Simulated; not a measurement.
Crystal: TiAs.

```
As Ti
1.0
     3.65000    0.00000    0.00000
    -1.82500    3.16099    0.00000
     0.00000    0.00000   12.30000
As Ti
4 4
Direct
  0.66667 0.33333 0.25000
  0.33333 0.66667 0.75000
  0.00000 0.00000 0.50000
  0.00000 0.00000 0.00000
  0.66667 0.33333 0.87500
  0.33333 0.66667 0.37500
  0.66667 0.33333 0.62500
  0.33333 0.66667 0.12500
```

| Item | Value |
| --- | --- |
| Program | unnamed code |
| Task | relaxation of cell and atoms |
| Functional | PBEsol |
| Dispersion | D3(BJ) |
| Potentials or basis | built-in PAW |
| Cutoff | 420 eV (not typed: the program's choice for these potentials) |
| k mesh | 8 × 8 × 3 |
| Occupations | fermi-dirac, width 0.05 eV |
| Spin | no spin polarisation |

At the start: volume 17.74 Å³/atom.

Q: Where does the relaxation end?

A: It ends after 6 steps and the volume is 16.10 Å³/atom (-9.3 %); space group P6_3/mmc (No. 194, to 0.05 Å).

Step by step:
| step | energy change (eV) | largest force (eV/Å) | volume (Å³) |
| --- | --- | --- | --- |
| 1 | 0.0000 | 0.8938 | 141.91 |
| 2 | -0.6269 | 0.0625 | 124.21 |
| 3 | -0.6993 | 0.0347 | 129.80 |
| 4 | -0.7033 | 0.0136 | 128.75 |
| 5 | -0.7033 | 0.0061 | 128.77 |
| 6 | -0.7016 | 0.0061 | 128.77 |

Final structure:
```
CELL_PARAMETERS angstrom
3.54303 0.00000 0.00000
-1.77152 3.06836 0.00000
0.00000 0.00000 11.84481
ATOMIC_POSITIONS crystal
As 0.66667 0.33333 0.25000
As 0.33333 0.66667 0.75000
As 0.00000 0.00000 0.50000
As 0.00000 0.00000 0.00000
Ti 0.66667 0.33333 0.88292
Ti 0.33333 0.66667 0.38292
Ti 0.66667 0.33333 0.61708
Ti 0.33333 0.66667 0.11708
```

Caveat: the plane-wave basis is chosen anew once the cell has moved, so the energies of steps on either side of that aren't comparable; pairwise dispersion overbinds metals, which lowers pressure and volume; the PAW data sets come from PBE, with cores solved anew for the run's functional, which leaves a small shift of forces and pressure.

The PBEsol+D3(BJ) cell relaxation behind this (8 atoms in its input) took 18 s of wall time on 4 threads of Arm Neoverse V2, with a peak memory of 0.64 GiB. Command: `dft run input.yaml --threads 4 --pin off --max-ram 11264MiB --backend cpu --events-out ev --progress --plain --runs-dir out`. The host was shared, and the program was a development build.
